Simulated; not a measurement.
**NaTl: further runs on the relaxed cell**

One table from this session's results is given with a row withheld; the runs are named, their logs left out.

Method: DFT PBE, scalar-relativistic, plane waves, PAW.

2 further runs of the same task are left out: 2 set aside as unsound or not needed.

## The system as given

The structure is cubic, space group Fd-3m (No. 227). The conventional cell has a = 7.678 Å, b = 7.678 Å, c = 7.678 Å, α = 90.00°, β = 90.00°, γ = 90.00°. Na (site symmetry -43m) has 4 Tl at 3.32 Å and 4 Na at 3.32 Å as nearest neighbours. Tl (site symmetry -43m) has 4 Na at 3.32 Å and 4 Tl at 3.32 Å as nearest neighbours.

Coordinates:

```cif
data_structure
_symmetry_space_group_name_H-M 'P 1'
_symmetry_Int_Tables_number 1
_cell_length_a 5.4294
_cell_length_b 5.4294
_cell_length_c 5.4294
_cell_angle_alpha 60.000
_cell_angle_beta 60.000
_cell_angle_gamma 60.000
_cell_volume 113.17
loop_
_atom_site_label
_atom_site_type_symbol
_atom_site_fract_x
_atom_site_fract_y
_atom_site_fract_z
_atom_site_occupancy
Na1 Na 0.75000 0.75000 0.75000 1
Na2 Na 0.50000 0.50000 0.50000 1
Tl1 Tl 0.00000 0.00000 0.00000 1
Tl2 Tl 0.25000 0.25000 0.25000 1
```

This cell was relaxed beforehand with the same method: volume 28.29 Å³/atom, gap on the mesh none (metal).

The first run:

input.yaml reads:

```yaml
crystal:
  lattice:
    - [0.0, 3.8391427171, 3.8391427171]
    - [3.8391427171, 0.0, 3.8391427171]
    - [3.8391427171, 3.8391427171, 0.0]
  atoms:
    - { symbol: Na, position: [0.75, 0.75, 0.75] }
    - { symbol: Na, position: [0.5, 0.5, 0.5] }
    - { symbol: Tl, position: [0.0, 0.0, 0.0] }
    - { symbol: Tl, position: [0.25, 0.25, 0.25] }
basis:
  ecutwfc: 420
kpoints:
  mp_grid: { grid: [10, 10, 10] }
  band_path:
    path:
      - [[0.0, 0.0, 0.0], [0.5, 0.0, 0.5], [0.625, 0.25, 0.625]]
      - [[0.375, 0.375, 0.75], [0.0, 0.0, 0.0], [0.5, 0.5, 0.5], [0.5, 0.25, 0.75], [0.5, 0.0, 0.5]]
    npoints: 14
hamiltonian:
  xc: pbe
scf:
  occupations: { method: gaussian, width: 0.1 }
  n_extra_bands: 10
output:
  forces: true
  stress: true
  eigenvalues: true
  populations: true
  dos: { projected: true, de: 0.02, nscf_kmesh: { grid: [15, 15, 15] } }
  bader: true
```

Started as:

```sh
dft run input.yaml --threads 2 --pin off --max-ram 5120MiB --backend cpu --events-out ev --progress --plain --runs-dir out
```

Steps of the session up to this table: Static run: bands, density of states and charges; The cell under PBEsol; The cell under LDA; The cell under PBE+D3(BJ).

One table of the session follows, with a row left open; its other results are not shown here.

It belongs to the step «Relaxed cells side by side». 

```
functional  a (Å)  b (Å)  c (Å)  volume (Å³/atom)
       PBE  5.429  5.429  5.429             28.29
    PBEsol  5.289  5.289  5.289             26.15
       LDA  5.172  5.172  5.172             24.46
PBE+D3(BJ)      ?      ?      ?                 ?
```

**Question.** Estimate the row for PBE+D3(BJ).

The run gave: a (Å): 5.286; b (Å): 5.286; c (Å): 5.286; volume (Å³/atom): 26.11. In the column «a (Å)» it lies between LDA (5.172) and PBEsol (5.289).

Wall times with 4 atoms in the input, where recorded: PBE cell relaxation, 6.8 s; PBEsol cell relaxation, 15 s; PBE+D3(BJ) cell relaxation, 15 s; LDA cell relaxation, 16 s; PBE single point, 24 s; PBE single point with spin-orbit coupling, 39 s. They ran on 2 threads (processor not recorded). This isn't a like-for-like benchmark. The program was a development build.
